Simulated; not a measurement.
## Point defect: Li interstitial in Si

These are results of an electronic-structure code, DFT PBEsol, scalar-relativistic, plane waves, PAW, not measurements. Settings: 420 eV cutoff, 3×3×3 k-mesh, Gaussian smearing of 0.02 eV, collinear spin in charge 0 alone.

Host crystal, relaxed:

```xyz
2
Lattice="0.0000 2.7169 2.7169 2.7169 0.0000 2.7169 2.7169 2.7169 0.0000" Properties=species:S:1:pos:R:3 pbc="T T T"
Si    1.3585    1.3585    1.3585
Si    0.0000    0.0000    0.0000
```

Supercell of 32 atoms, rows in host cell vectors: 1 -3 1; -3 1 1; 1 1 -3. Atoms relax at the host's cell from a start displaced at random by 0.06 Å near the defect, so other minima may exist. The cell is small, so energies carry finite-size errors of tenths of an eV. The host's Kohn–Sham gap is 0.46 eV.

Starting moments were lost in some runs.

Defect: Li interstitial, charge 0.

Command:

```bash
dft run input.yaml --threads 4 --pin off --max-ram 10240MiB --backend cpu --events-out ev --progress --plain --runs-dir out
```

The input:

```yaml
crystal:
  lattice:
    - [-5.433834161, 5.433834161, -5.433834161]
    - [5.433834161, -5.433834161, -5.433834161]
    - [-5.433834161, -5.433834161, 5.433834161]
  atoms:
    - { symbol: Si, position: [0.0, 0.5, 0.75] }
    - { symbol: Si, position: [0.75, 0.5, 0.0] }
    - { symbol: Si, position: [0.4970421463, 0.5017018666, 0.2445943474], spin: 0.091 }
    - { symbol: Si, position: [0.25, 0.25, 0.75] }
    - { symbol: Si, position: [0.2452713087, 0.4983403516, 0.499398992], spin: 0.091 }
    - { symbol: Si, position: [0.0, 0.25, 0.0] }
    - { symbol: Si, position: [0.75, 0.25, 0.25] }
    - { symbol: Si, position: [0.5, 0.0, 0.75] }
    - { symbol: Si, position: [0.5011802021, 0.2383081973, 0.5005282438], spin: 0.091 }
    - { symbol: Si, position: [0.25, 0.0, 0.0] }
    - { symbol: Si, position: [0.0, 0.0, 0.25] }
    - { symbol: Si, position: [0.7642973494, 0.7631302431, 0.7592455705], spin: 0.091 }
    - { symbol: Si, position: [0.75, 0.0, 0.5] }
    - { symbol: Si, position: [0.5, 0.75, 0.0] }
    - { symbol: Si, position: [0.25, 0.75, 0.25] }
    - { symbol: Si, position: [0.0, 0.75, 0.5] }
    - { symbol: Si, position: [0.25, 0.75, 0.0] }
    - { symbol: Si, position: [0.0, 0.75, 0.25] }
    - { symbol: Si, position: [0.7576748335, 0.7489864658, 0.490703153], spin: 0.091 }
    - { symbol: Si, position: [0.5, 0.5, 0.0] }
    - { symbol: Si, position: [0.4949345373, 0.7481655713, 0.7562799388], spin: 0.091 }
    - { symbol: Si, position: [0.2428320033, 0.5059055446, 0.2542285013], spin: 0.091 }
    - { symbol: Si, position: [0.0, 0.5, 0.5] }
    - { symbol: Si, position: [0.75, 0.25, 0.0] }
    - { symbol: Si, position: [0.7524235544, 0.4960776011, 0.7580274856], spin: 0.091 }
    - { symbol: Si, position: [0.4869671149, 0.2342674971, 0.2429320463], spin: 0.091 }
    - { symbol: Si, position: [0.2531343834, 0.2565231931, 0.4978651528], spin: 0.091 }
    - { symbol: Si, position: [0.0, 0.0, 0.0] }
    - { symbol: Si, position: [0.0, 0.25, 0.75] }
    - { symbol: Si, position: [0.75, 0.0, 0.25] }
    - { symbol: Si, position: [0.5, 0.0, 0.5] }
    - { symbol: Si, position: [0.25, 0.0, 0.75] }
    - { symbol: Li, position: [0.5050813343, 0.513024366, 0.5052022784], spin: 0.091 }
  host:
    lattice:
      - [0.0, 2.7169170805, 2.7169170805]
      - [2.7169170805, 0.0, 2.7169170805]
      - [2.7169170805, 2.7169170805, 0.0]
    atoms:
      - { symbol: Si, position: [0.25, 0.25, 0.25] }
      - { symbol: Si, position: [0.0, 0.0, 0.0] }
basis:
  ecutwfc: 420
  xc_grid: 2
kpoints:
  mp_grid: { grid: [3, 3, 3], shift: [0.0, 0.0, 0.0] }
hamiltonian:
  xc: pbesol
scf:
  occupations: { method: gaussian, width: 0.02 }
output:
  forces: true
  stress: false
  eigenvalues: true
  populations: true
  charged_corrections:
    defect_position: [0.5, 0.5, 0.5]
    epsilon: [[13.2922, 0.0, 0.0], [0.0, 13.2922, 0.0], [0.0, 0.0, 13.2922]]
  write_density: true
  write_potential: true
  elf: true
  volumetric_format: npy
magnetization:
  spin_polarized: true
relax:
  adjacent_minimum: "off"
  f_tol: 0.025
  max_steps: 45
```

From the output:

```
Warning: RAYON_NUM_THREADS=4 ignored (pool sized by the plan → 4); use --threads N
Crystal: 33 atoms, lattice volume = 641.770 Å³
Basis set: ecut = 420 eV, 12527 PW (Γ), exchange–correlation on 128×128×128 points (8 copies of the dense FFT grid, shifted against one another)
Bands: 100, of which v1, the nominal top of the filled ones, is band 66 counted from 1 (65 counted from 0)
Symmetry: 1 space group operations
Space group: P1 (ITA 1), of the structure as read, at distance tolerance 8.6e-5 Å
k-points: 14 of 27 (time reversal used)
relax step   1: F+E_penalty+E_count = -20090.04701099 eV  Δ(F+E_penalty+E_count) = +0.000e0 eV  max|allowed force component| = 1.500e0 eV/Å  Δτ_max = 0.0000 Å
relax step   2: F+E_penalty+E_count = -20090.59286314 eV  Δ(F+E_penalty+E_count) = -5.459e-1 eV  max|allowed force component| = 3.329e-1 eV/Å  Δτ_max = 0.1105 Å
relax step   3: F+E_penalty+E_count = -20090.63972469 eV  Δ(F+E_penalty+E_count) = -4.686e-2 eV  max|allowed force component| = 1.151e-2 eV/Å  Δτ_max = 0.0437 Å
relax step   4: F+E_penalty+E_count = -20090.63972472 eV  Δ(F+E_penalty+E_count) = -3.367e-8 eV  max|allowed force component| = 1.148e-2 eV/Å  Δτ_max = 0.0000 Å
SCF converged after 3 iterations
Free energy (F): -20090.639725 eV
E sigma→0 (E₀):  -20090.638431 eV
Fermi energy:    7.025025 eV
```

The relaxation gained 0.59 eV in 4 steps. The run took 5.4 min on 4 threads of Arm Neoverse V2, with other jobs on the host, peak memory 2.4 GiB.